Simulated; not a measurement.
# Os: from pressures at one cell to lattice constants

Space group Fm-3m (No. 225). a = 3.890 Å, b = 3.890 Å, c = 3.890 Å, α = 90.00°, β = 90.00°, γ = 90.00°
| atom | site | symmetry | x | y | z |
| --- | --- | --- | --- | --- | --- |
| Os | 4a | m-3m | 0.0000 | 0.0000 | 0.0000 |

The runs use the primitive cell with vectors (0.000, 1.945, 1.945), (1.945, 0.000, 1.945), (1.945, 1.945, 0.000) Å, to which the k mesh refers.

It takes space group Fm-3m (No. 225, cubic). The conventional cell has a = 3.890 Å, b = 3.890 Å, c = 3.890 Å, α = 90.00°, β = 90.00°, γ = 90.00°. Os (site symmetry m-3m) has 12 Os at 2.75 Å as nearest neighbours.

The geometry is COD entry 1534943, unchecked; take it as a test cell.

Spin–orbit coupling is left out, though it moves levels of the heavy atoms by tenths of an eV or more.

All-electron LAPW, scalar-relativistic.

Settings: a Γ-centred 14×14×14 k mesh, Fermi–Dirac smearing of 0.03 eV, basis error target 0.25 meV/atom, no spin polarisation.

With PBE, a Birch–Murnaghan fit over five volumes gives V0 = 14.34 Å³/atom, B0 = 389.7 GPa and B0′ = 4.85. At the listed cell (14.72 Å³/atom) the functionals give these pressures:

| functional | P (GPa) |
| --- | --- |
| PBE | -9.43 |
| LDA | -25.31 |
| PBEsol | -19.93 |
| r²SCAN | -16.67 |

(1) Taking the stiffness at this cell, B = B0 + B0′P = 344.0 GPa, to hold for all functionals, estimate each one's zero-pressure volume for this shape.

(2) A second PBEsol run at V/V(cell) = 1.04 gives -31.5 GPa. Use both PBEsol points to improve its estimate.

Results:

(1) Murnaghan's form from the cell, V0 = V (1 − B0′P/B)^(−1/B0′), gives LDA 13.82, PBEsol 13.98, r²SCAN 14.09 Å³/atom, against 14.34 for PBE; in length, LDA -1.2 %, PBEsol -0.8 %, r²SCAN -0.6 % from PBE. Each functional's own stiffness differs, by 20 to 30 % at times, and the shifts of volume are uncertain by as much.

(2) The mean modulus over that step is −ΔP/Δln V = 294 GPa. A Murnaghan curve with the same B0′ through both points has B0 = 419 GPa and V0 = 13.94 Å³/atom, which replaces the first estimate of 13.98.

Cost: 9 timed runs behind this took 12 to 25 s of wall time each (median 15 s), on one thread of Arm Neoverse V1 or Arm Neoverse V2. Launch command: `dft run input.yaml --threads 1 --pin off --max-ram 2048MiB --backend cpu --events-out ev --progress --plain --runs-dir out`. The hosts were shared with other jobs. The program was a development build.
